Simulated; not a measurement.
# Point defect: H interstitial in AlGaP$_{2}$

Method: DFT PBE, scalar-relativistic, plane waves, PAW. (420 eV cutoff, 2×2×2 k-mesh, shifted by half a step, Gaussian smearing of 0.01 eV, collinear spin in charge 0 alone)

Host crystal, relaxed:

```xyz
4
Lattice="3.8961 0.0000 0.0000 0.0000 3.8961 0.0000 0.0000 0.0000 5.5020" Properties=species:S:1:pos:R:3 pbc="T T T"
Al    1.9480    1.9480    2.7510
Ga    0.0000    0.0000    0.0000
P     0.0000    1.9480    1.3819
P     1.9480    0.0000    4.1201
```

Supercell of 32 atoms, rows in host cell vectors: 0 -2 1; 0 2 1; -2 0 -1. Atoms relax at the host's cell from a start displaced at random by 0.06 Å near the defect, so other minima may exist. The cell is small, so energies carry finite-size errors of tenths of an eV. The host's Kohn–Sham gap is 1.63 eV. Atoms are taken from and returned to the elements' standard states. Charged cells are corrected for image charges with the computed static dielectric tensor (mean 11.6) and aligned with the host's potential at far atoms (alignment terms reach 0.06 eV). No band-filling term is added, and the Fermi level counts from the host's valence band top.

Defect: H interstitial at (0.000, 0.500, 0.750) of the host cell.

(1) What is the formation energy of the neutral defect?

(2) Does the neutral defect carry a moment, and how do its surroundings relax?

(3) Charges +1, 0, -1 were computed. Which is stable where in the gap?

## Answers

(1) 1.95 eV.

(2) It changes the cell's moment by 1.00 μB. The nearest neighbours before are 2 Al at 2.38 Å, 2 Ga at 2.38 Å, 5 P at 2.75 Å, 1 P at 2.76 Å; after relaxation the atoms near the site are 2 Al at 2.00 Å, 1 P at 2.10 Å; the largest move is 0.72 Å.

(3) Among the charges computed the stable one is +1 at the valence band top, changing to -1 at 0.79 eV. Other sites of the defect weren't tried. Levels between neighbouring charges: (+1/0) 1.28 eV, (0/-1) 0.29 eV.

Cost: 8 of the runs behind this took 1.9 s to 4.9 min of wall time each (median 17 s), on 1 to 4 threads of Arm Neoverse V2 (where recorded). Of these: PBE single point (32 atoms), 7.1 s on 4 threads; PBE relaxation (3 runs, 33 atoms), 1.8 to 4.9 min each on 4 threads. Launch command of the longest: `dft run input.yaml --threads 4 --pin off --max-ram 10240MiB --backend cpu --events-out ev --progress --plain --runs-dir out`. The times give a sense of scale, and aren't a controlled comparison. Some machines were shared, and the program was a development build.
